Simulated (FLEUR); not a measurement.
# Cu (Fm-3m) in FLEUR: notebook

Runs on Cu. Level: SCAN. Tasks: band structure, equation of state.

Program: FLEUR MaX-R8.1 (later development tree). These are calculated values, not measurements. Logs are shortened: lines on timing, memory, paths and dates and some standing lists are left out, and cuts for length are marked.

## (1) The structure

Symmetry: Fm-3m, No. 225, cubic system. The conventional cell has a = 3.615 Å, b = 3.615 Å, c = 3.615 Å, α = 90.00°, β = 90.00°, γ = 90.00°. Around Cu (site symmetry m-3m) lie 12 Cu at 2.56 Å.

## (2) Band structure, SCAN

Input file inp.xml:

```xml
<?xml version="1.0" encoding="UTF-8" standalone="no"?>
<fleurInput fleurInputVersion="0.39">
   <comment>
      Cu                                                                                                  
   </comment>
   <calculationSetup>
      <cutoffs Kmax="4.38" Gmax="13.6" GmaxXC="13.6" numbands="0"/>
      <scfLoop itmax="80" minDistance="0.0001" maxIterBroyd="30" imix="Anderson" alpha="0.05" precondParam="0.0" spinf="2.0" sdNocoIR="T"/>
      <coreElectrons ctail="F" frcor="F" kcrel="0" coretail_lmax="0"/>
      <xcFunctional name="LibXC" relativisticCorrections="F">
         <LibXCName exchange="mgga_x_scan" correlation="mgga_c_scan"/>
         <AuxGGA exchange="117" correlation="130"/>
      </xcFunctional>
      <magnetism jspins="1"/>
      <soc l_soc="F" theta="0.0" phi="0.0" spav="F"/>
      <expertModes spex="0" secvar="F"/>
      <geometryOptimization l_f="F" forcealpha="1.0" forcemix="BFGS" epsdisp="0.00001" epsforce="0.00001"/>
      <ldaU l_linMix="F" mixParam="0.05" spinf="1.0"/>
   </calculationSetup>
   <cell>
      <bzIntegration valenceElectrons="19.0" mode="hist" fermiSmearingEnergy="0.00183747">
         <kPointListSelection listName="default-1"/>
         <!-- k-points included here -->
         <xi:include xmlns:xi="http://www.w3.org/2001/XInclude" href="kpts.xml"> </xi:include>
      </bzIntegration>
      <!-- symmetry operations included here -->
      <xi:include xmlns:xi="http://www.w3.org/2001/XInclude" href="sym.xml"> </xi:include>
      <bulkLattice scale="1.0">
         <bravaisMatrix>
            <row-1>    0.0000000000000000     3.4156799702145002     3.4156799702145002</row-1>
            <row-2>    3.4156799702145002     0.0000000000000000     3.4156799702145002</row-2>
            <row-3>    3.4156799702145002     3.4156799702145002     0.0000000000000000</row-3>
         </bravaisMatrix>
      </bulkLattice>
   </cell>
   <atomSpecies>
      <species name="Copper (Cu)" element="Cu" atomicNumber="29">
         <mtSphere radius="2.24" gridPoints="741" logIncrement="0.017"/>
         <atomicCutoffs lmax="9" lnonsphr="9"/>
         <electronConfig flipSpins="F">
            <coreConfig>(1s1/2) (2s1/2) (2p1/2) (2p3/2)</coreConfig>
            <valenceConfig>(3s1/2) (3p1/2) (3p3/2) (4s1/2) (3d3/2) (3d5/2)</valenceConfig>
            <stateOccupation state="(4s1/2)" spinUp="0.500000" spinDown="0.500000"/>
         </electronConfig>
         <energyParameters s="4" p="4" d="3" f="4"/>
         <lo type="SCLO" l="0" n="3" eDeriv="0"/>
         <lo type="SCLO" l="1" n="3" eDeriv="0"/>
         <lo type="SCLO" l="1" n="3" eDeriv="1"/>
         <lo type="SCLO" l="2" n="3" eDeriv="2"/>
         <lo type="SCLO" l="3" n="4" eDeriv="2"/>
      </species>
   </atomSpecies>
   <atomGroups>
      <atomGroup species="Copper (Cu)">
         <relPos label="                   1">.0000000000 .0000000000 .0000000000</relPos>
         <force calculate="T" relaxXYZ="TTT"/>
      </atomGroup>
   </atomGroups>
   <output dos="F" band="F" slice="F">
      <checks vchk="F" cdinf="F"/>
      <bandDOS minEnergy="-.5*Htr" maxEnergy="0.5*Htr" sigma="0.015" storeEVData="T"/>
      <vacuumDOS vacdos="F" integ="F" star="F" nstars="0" locx1="0.0" locy1="0.0" locx2="0.0" locy2="0.0" nstm="0" tworkf="0.0"/>
      <unfoldingBand unfoldBand="F" supercellX="1" supercellY="1" supercellZ="1"/>
      <plotting iplot="0" polar="F">
         <plot TwoD="T" vec1="  1.0  0.0  0.0" vec2="  0.0  1.0  0.0" vec3="  0.0  0.0  1.0" zero="  0.0  0.0  0.0" file="plot"/>
      </plotting>
      <chargeDensitySlicing numkpt="0" minEigenval="0.0" maxEigenval="0.0" nnne="0" pallst="F"/>
      <specialOutput eonly="F"/>
      <moessbauerParams electricFieldGradient="T" isomerShift="T" coreHyperfine="T" valenceHyperfine="T"/>
      <magneticCircularDichroism mcd="F" energyLo="-10.0" energyUp="0.0"/>
   </output>
  <!-- We include the file relax.xml here to enable relaxations (see documentation) -->
  <xi:include xmlns:xi="http://www.w3.org/2001/XInclude" href="relax.xml"> <xi:fallback/> </xi:include>
</fleurInput>
```

Input file crystal.txt:

```
Cu
&input cartesian=F /
0.0000000000  1.8075000000  1.8075000000
1.8075000000  0.0000000000  1.8075000000
1.8075000000  1.8075000000  0.0000000000
1.8897261246
1.0 1.0 1.0

1
29 0.0000000000  0.0000000000  0.0000000000

&kpt div1=13 div2=13 div3=13 gamma=T /
```

Input file inp.xml (bands):

```
<?xml version="1.0" encoding="UTF-8" standalone="no"?>
<fleurInput fleurInputVersion="0.39">
   <comment>
      Cu                                                                                                  
   </comment>
   <calculationSetup>
      <cutoffs Kmax="4.38" Gmax="13.6" GmaxXC="13.6" numbands="0"/>
      <scfLoop itmax="80" minDistance="0.0001" maxIterBroyd="30" imix="Anderson" alpha="0.05" precondParam="0.0" spinf="2.0" sdNocoIR="T"/>
      <coreElectrons ctail="F" frcor="F" kcrel="0" coretail_lmax="0"/>
      <xcFunctional name="LibXC" relativisticCorrections="F">
         <LibXCName exchange="mgga_x_scan" correlation="mgga_c_scan"/>
         <AuxGGA exchange="117" correlation="130"/>
      </xcFunctional>
      <magnetism jspins="1"/>
      <soc l_soc="F" theta="0.0" phi="0.0" spav="F"/>
      <expertModes spex="0" secvar="F"/>
      <geometryOptimization l_f="F" forcealpha="1.0" forcemix="BFGS" epsdisp="0.00001" epsforce="0.00001"/>
      <ldaU l_linMix="F" mixParam="0.05" spinf="1.0"/>
   </calculationSetup>
   <cell>
      <bzIntegration valenceElectrons="19.0" mode="hist" fermiSmearingEnergy="0.00183747">
         <kPointListSelection listName="path-1"/>
         <!-- k-points included here -->
         <xi:include xmlns:xi="http://www.w3.org/2001/XInclude" href="kpts.xml"> </xi:include>
      </bzIntegration>
      <!-- symmetry operations included here -->
      <xi:include xmlns:xi="http://www.w3.org/2001/XInclude" href="sym.xml"> </xi:include>
      <bulkLattice scale="1.0">
         <bravaisMatrix>
            <row-1>    0.0000000000000000     3.4156799702145002     3.4156799702145002</row-1>
            <row-2>    3.4156799702145002     0.0000000000000000     3.4156799702145002</row-2>
            <row-3>    3.4156799702145002     3.4156799702145002     0.0000000000000000</row-3>
         </bravaisMatrix>
      </bulkLattice>
   </cell>
   <atomSpecies>
      <species name="Copper (Cu)" element="Cu" atomicNumber="29">
         <mtSphere radius="2.24" gridPoints="741" logIncrement="0.017"/>
         <atomicCutoffs lmax="9" lnonsphr="9"/>
         <electronConfig flipSpins="F">
            <coreConfig>(1s1/2) (2s1/2) (2p1/2) (2p3/2)</coreConfig>
            <valenceConfig>(3s1/2) (3p1/2) (3p3/2) (4s1/2) (3d3/2) (3d5/2)</valenceConfig>
            <stateOccupation state="(4s1/2)" spinUp="0.500000" spinDown="0.500000"/>
         </electronConfig>
         <energyParameters s="4" p="4" d="3" f="4"/>
         <lo type="SCLO" l="0" n="3" eDeriv="0"/>
         <lo type="SCLO" l="1" n="3" eDeriv="0"/>
         <lo type="SCLO" l="1" n="3" eDeriv="1"/>
         <lo type="SCLO" l="2" n="3" eDeriv="2"/>
         <lo type="SCLO" l="3" n="4" eDeriv="2"/>
      </species>
   </atomSpecies>
   <atomGroups>
      <atomGroup species="Copper (Cu)">
         <relPos label="                   1">.0000000000 .0000000000 .0000000000</relPos>
         <force calculate="T" relaxXYZ="TTT"/>
      </atomGroup>
   </atomGroups>
   <output dos="F" band="T" slice="F">
      <checks vchk="F" cdinf="F"/>
      <bandDOS minEnergy="-.5*Htr" maxEnergy="0.5*Htr" sigma="0.015" storeEVData="T"/>
      <vacuumDOS vacdos="F" integ="F" star="F" nstars="0" locx1="0.0" locy1="0.0" locx2="0.0" locy2="0.0" nstm="0" tworkf="0.0"/>
      <unfoldingBand unfoldBand="F" supercellX="1" supercellY="1" supercellZ="1"/>
      <plotting iplot="0" polar="F">
         <plot TwoD="T" vec1="  1.0  0.0  0.0" vec2="  0.0  1.0  0.0" vec3="  0.0  0.0  1.0" zero="  0.0  0.0  0.0" file="plot"/>
      </plotting>
      <chargeDensitySlicing numkpt="0" minEigenval="0.0" maxEigenval="0.0" nnne="0" pallst="F"/>
      <specialOutput eonly="F"/>
      <moessbauerParams electricFieldGradient="T" isomerShift="T" coreHyperfine="T" valenceHyperfine="T"/>
      <magneticCircularDichroism mcd="F" energyLo="-10.0" energyUp="0.0"/>
   </output>
  <!-- We include the file relax.xml here to enable relaxations (see documentation) -->
  <xi:include xmlns:xi="http://www.w3.org/2001/XInclude" href="relax.xml"> <xi:fallback/> </xi:include>
</fleurInput>
```

Potentials or basis: all-electron, FLAPW.

On the command line:

```
inpgen -f crystal.txt -profile fastHighL
# inp.xml edited to the form shown
fleur_MPI
fleur_MPI   # second run, on inp.xml (bands)
```

The program printed:

```text
Welcome to FLEUR        (www.flapw.de)
      MaX-Release 8.1          (www.max-centre.eu)
 func_ids         267         263         267         263
 MetaGGA potential functional detected - V_tau will be computed
 Auxiliary Potential for radial basis: exchange=         117  correlation=         130
The functional 'SCAN exchange of Sun, Ruzsinszky, and Perdew' is an exchange functional, it belongs to the 'MGGA' family and is defined in the reference(s):
[1] J. Sun, A. Ruzsinszky, and J. P. Perdew.,  Phys. Rev. Lett. 115, 036402 (2015)
The functional 'SCAN correlation of Sun, Ruzsinszky, and Perdew' is a correlation functional, it belongs to the 'MGGA' family and is defined in the reference(s):
[1] J. Sun, A. Ruzsinszky, and J. P. Perdew.,  Phys. Rev. Lett. 115, 036402 (2015)
 Using same functional for VXC and EXC

 ========== k-point set info ==========
 Selected k-point list: default-1
 k-point list type: mesh
 13 x 13 x 13
 Number of k points: 84

 ------------Calculation Setup---------------------------
 Number of MPI-tasks      :            1
 Number of PE/node        :            1
 Number of OMP-threads    :            1
 Most efficient MPI parallelization for:
           1           2           3           4           6           7          12          14          21          28          42          84
 Additional eigenvalue parallelization possible
 Number of basis functions:          160
 Approximate size of matrices (H+S) per k-point:         0.000 GB
 --------------------------------------------------------
The functional 'Hammer, Hansen, and Norskov' is an exchange functional, it belongs to the 'GGA' family and is defined in the reference(s):
[1] B. Hammer, L. B. Hansen, and J. K. Nørskov.,  Phys. Rev. B 59, 7413 (1999)
The functional 'Perdew, Burke & Ernzerhof' is a correlation functional, it belongs to the 'GGA' family and is defined in the reference(s):
[1] J. P. Perdew, K. Burke, and M. Ernzerhof.,  Phys. Rev. Lett. 77, 3865 (1996)
[2] J. P. Perdew, K. Burke, and M. Ernzerhof.,  Phys. Rev. Lett. 78, 1396 (1997)
 Using same functional for VXC and EXC
 Using auxiliary GGA potential for the first iteration of MetaGGA calculation.
 Reset of history
 Reset of history
 Iteration:     1   Distance:      41.86044788 me/bohr^3
The functional 'Hammer, Hansen, and Norskov' is an exchange functional, it belongs to the 'GGA' family and is defined in the reference(s):
[1] B. Hammer, L. B. Hansen, and J. K. Nørskov.,  Phys. Rev. B 59, 7413 (1999)
The functional 'Perdew, Burke & Ernzerhof' is a correlation functional, it belongs to the 'GGA' family and is defined in the reference(s):
[1] J. P. Perdew, K. Burke, and M. Ernzerhof.,  Phys. Rev. Lett. 77, 3865 (1996)
[2] J. P. Perdew, K. Burke, and M. Ernzerhof.,  Phys. Rev. Lett. 78, 1396 (1997)
 Using same functional for VXC and EXC
 Iteration:     2   Distance:      31.49167652 me/bohr^3
The functional 'Hammer, Hansen, and Norskov' is an exchange functional, it belongs to the 'GGA' family and is defined in the reference(s):
[1] B. Hammer, L. B. Hansen, and J. K. Nørskov.,  Phys. Rev. B 59, 7413 (1999)
The functional 'Perdew, Burke & Ernzerhof' is a correlation functional, it belongs to the 'GGA' family and is defined in the reference(s):
[1] J. P. Perdew, K. Burke, and M. Ernzerhof.,  Phys. Rev. Lett. 77, 3865 (1996)
[2] J. P. Perdew, K. Burke, and M. Ernzerhof.,  Phys. Rev. Lett. 78, 1396 (1997)
 Using same functional for VXC and EXC
 Iteration:     3   Distance:      28.17399362 me/bohr^3
The functional 'Hammer, Hansen, and Norskov' is an exchange functional, it belongs to the 'GGA' family and is defined in the reference(s):
[1] B. Hammer, L. B. Hansen, and J. K. Nørskov.,  Phys. Rev. B 59, 7413 (1999)
The functional 'Perdew, Burke & Ernzerhof' is a correlation functional, it belongs to the 'GGA' family and is defined in the reference(s):
[1] J. P. Perdew, K. Burke, and M. Ernzerhof.,  Phys. Rev. Lett. 77, 3865 (1996)
[2] J. P. Perdew, K. Burke, and M. Ernzerhof.,  Phys. Rev. Lett. 78, 1396 (1997)
 Using same functional for VXC and EXC
 Iteration:     4   Distance:      19.37532528 me/bohr^3
The functional 'Hammer, Hansen, and Norskov' is an exchange functional, it belongs to the 'GGA' family and is defined in the reference(s):
[1] B. Hammer, L. B. Hansen, and J. K. Nørskov.,  Phys. Rev. B 59, 7413 (1999)
The functional 'Perdew, Burke & Ernzerhof' is a correlation functional, it belongs to the 'GGA' family and is defined in the reference(s):
[1] J. P. Perdew, K. Burke, and M. Ernzerhof.,  Phys. Rev. Lett. 77, 3865 (1996)
[2] J. P. Perdew, K. Burke, and M. Ernzerhof.,  Phys. Rev. Lett. 78, 1396 (1997)
 Using same functional for VXC and EXC
 Iteration:     5   Distance:       3.86849495 me/bohr^3
The functional 'Hammer, Hansen, and Norskov' is an exchange functional, it belongs to the 'GGA' family and is defined in the reference(s):
[... 46 lines left out ...]
 Using same functional for VXC and EXC
 Iteration:    12   Distance:       0.00261238 me/bohr^3
The functional 'Hammer, Hansen, and Norskov' is an exchange functional, it belongs to the 'GGA' family and is defined in the reference(s):
[1] B. Hammer, L. B. Hansen, and J. K. Nørskov.,  Phys. Rev. B 59, 7413 (1999)
The functional 'Perdew, Burke & Ernzerhof' is a correlation functional, it belongs to the 'GGA' family and is defined in the reference(s):
[1] J. P. Perdew, K. Burke, and M. Ernzerhof.,  Phys. Rev. Lett. 77, 3865 (1996)
[2] J. P. Perdew, K. Burke, and M. Ernzerhof.,  Phys. Rev. Lett. 78, 1396 (1997)
 Using same functional for VXC and EXC
 Iteration:    13   Distance:       0.00031170 me/bohr^3
The functional 'Hammer, Hansen, and Norskov' is an exchange functional, it belongs to the 'GGA' family and is defined in the reference(s):
[1] B. Hammer, L. B. Hansen, and J. K. Nørskov.,  Phys. Rev. B 59, 7413 (1999)
The functional 'Perdew, Burke & Ernzerhof' is a correlation functional, it belongs to the 'GGA' family and is defined in the reference(s):
[1] J. P. Perdew, K. Burke, and M. Ernzerhof.,  Phys. Rev. Lett. 77, 3865 (1996)
[2] J. P. Perdew, K. Burke, and M. Ernzerhof.,  Phys. Rev. Lett. 78, 1396 (1997)
 Using same functional for VXC and EXC
 Iteration:    14   Distance:       0.00027554 me/bohr^3
The functional 'Hammer, Hansen, and Norskov' is an exchange functional, it belongs to the 'GGA' family and is defined in the reference(s):
[1] B. Hammer, L. B. Hansen, and J. K. Nørskov.,  Phys. Rev. B 59, 7413 (1999)
The functional 'Perdew, Burke & Ernzerhof' is a correlation functional, it belongs to the 'GGA' family and is defined in the reference(s):
[1] J. P. Perdew, K. Burke, and M. Ernzerhof.,  Phys. Rev. Lett. 77, 3865 (1996)
[2] J. P. Perdew, K. Burke, and M. Ernzerhof.,  Phys. Rev. Lett. 78, 1396 (1997)
 Using same functional for VXC and EXC
 Iteration:    15   Distance:       0.00004648 me/bohr^3

 ********************************************************************
 Run finished successfully
 Stop message:
   all done
 ********************************************************************
```

It took 20 s on 1 thread of Arm Neoverse V1, shared host; peak memory 0.06 GiB.

Results:

```yaml
Free_energy: -45044.2513 eV
Band_gap_along_the_path: none (metal or under the smearing width)
Valence_electrons_inside_the_program's_atomic_spheres: Cu 17.93 (radii Cu 2.24 bohr)
```

Levels at the corners of the path, in eV from the Fermi level:
| point | band 5 | band 6 | band 7 | band 8 | band 9 | band 10 | band 11 | band 12 | band 13 | band 14 |
| --- | --- | --- | --- | --- | --- | --- | --- | --- | --- | --- |
| Γ | -9.96 | -3.24 | -3.24 | -3.24 | -2.43 | -2.43 | 23.13 | 26.17 | 26.17 | 26.17 |
| X | -5.21 | -4.73 | -1.87 | -1.67 | -1.67 | 1.28 | 7.24 | 13.51 | 13.51 | 17.89 |
| W | -4.44 | -3.81 | -3.81 | -2.47 | -1.66 | 6.22 | 6.22 | 8.42 | 9.10 | 29.17 |
| K | -4.60 | -4.37 | -3.02 | -2.29 | -1.87 | 4.26 | 5.76 | 8.02 | 15.66 | 19.82 |
| Γ | -9.96 | -3.24 | -3.24 | -3.24 | -2.43 | -2.43 | 23.13 | 26.17 | 26.17 | 26.17 |
| L | -5.43 | -3.30 | -3.30 | -1.83 | -1.83 | -1.30 | 3.75 | 21.71 | 22.87 | 22.87 |
| U | -4.60 | -4.37 | -3.02 | -2.29 | -1.87 | 4.26 | 5.76 | 8.02 | 15.66 | 19.82 |
| W | -4.44 | -3.81 | -3.81 | -2.47 | -1.66 | 6.22 | 6.22 | 8.42 | 9.10 | 29.17 |
| L | -5.43 | -3.30 | -3.30 | -1.83 | -1.83 | -1.30 | 3.75 | 21.71 | 22.87 | 22.87 |
| K | -4.60 | -4.37 | -3.02 | -2.29 | -1.87 | 4.26 | 5.76 | 8.02 | 15.66 | 19.82 |
| U | -4.60 | -4.37 | -3.02 | -2.29 | -1.87 | 4.26 | 5.76 | 8.02 | 15.66 | 19.82 |
| X | -5.21 | -4.73 | -1.87 | -1.67 | -1.67 | 1.28 | 7.24 | 13.51 | 13.51 | 17.89 |

Core levels (eV from the Fermi level):
| atom | levels |
| --- | --- |
| 1 Cu | 1s1/2 -8847.3, 2s1/2 -1059.9, 2p1/2 -927.9, 2p3/2 -907.4 |

Caveat: the meta-GGA is that of a development version, with a GGA for the radial functions and cores and without core tails.

## (3) Equation of state, SCAN, 11.10 Å³/atom (volume scaled by 0.94)

Edit inp.xml of step 2 so:

```diff
@@ -6,3 +6,3 @@
    <calculationSetup>
-      <cutoffs Kmax="4.38" Gmax="13.6" GmaxXC="13.6" numbands="0"/>
+      <cutoffs Kmax="4.47" Gmax="13.9" GmaxXC="13.9" numbands="0"/>
       <scfLoop itmax="80" minDistance="0.0001" maxIterBroyd="30" imix="Anderson" alpha="0.05" precondParam="0.0" spinf="2.0" sdNocoIR="T"/>
@@ -27,3 +27,3 @@
       <xi:include xmlns:xi="http://www.w3.org/2001/XInclude" href="sym.xml"> </xi:include>
-      <bulkLattice scale="1.0">
+      <bulkLattice scale="0.9795861087">
          <bravaisMatrix>
@@ -37,3 +37,3 @@
       <species name="Copper (Cu)" element="Cu" atomicNumber="29">
-         <mtSphere radius="2.24" gridPoints="741" logIncrement="0.017"/>
+         <mtSphere radius="2.19" gridPoints="741" logIncrement="0.017"/>
          <atomicCutoffs lmax="9" lnonsphr="9"/>
```

Potentials or basis: all-electron, FLAPW.

On the command line:

```
inpgen -f crystal.txt -profile fastHighL
# inp.xml edited to the form shown
fleur_MPI
```

Run time: 18 s. Hardware: 1 thread of Arm Neoverse V1, shared host; peak memory 0.08 GiB.

Results (log left out):

| Quantity | Value |
| --- | --- |
| Free energy | -45044.2616 eV |
| Band gap on the k mesh | none (metal or under the smearing width) |
| Valence electrons inside the program's atomic spheres | Cu 17.88 (radii Cu 2.19 bohr) |

Caveat: the meta-GGA is that of a development version, with a GGA for the radial functions and cores and without core tails.

## (4) Equation of state, SCAN, 11.34 Å³/atom (volume scaled by 0.96)

Edit inp.xml of step 3 so:

```diff
@@ -27,3 +27,3 @@
       <xi:include xmlns:xi="http://www.w3.org/2001/XInclude" href="sym.xml"> </xi:include>
-      <bulkLattice scale="0.9795861087">
+      <bulkLattice scale="0.9864848297">
          <bravaisMatrix>
```

On the command line:

```
inpgen -f crystal.txt -profile fastHighL
# inp.xml edited to the form shown
fleur_MPI
```

Wall time 18 s (1 thread of Arm Neoverse V1, shared host); peak memory 0.08 GiB.

The run converged. Its results:

* Free energy: -45044.2625 eV
* Band gap on the k mesh: none (metal or under the smearing width)
* Valence electrons inside the program's atomic spheres: Cu 17.86 (radii Cu 2.19 bohr)

Caveat: the meta-GGA is that of a development version, with a GGA for the radial functions and cores and without core tails.

[end of part 1 of 2]
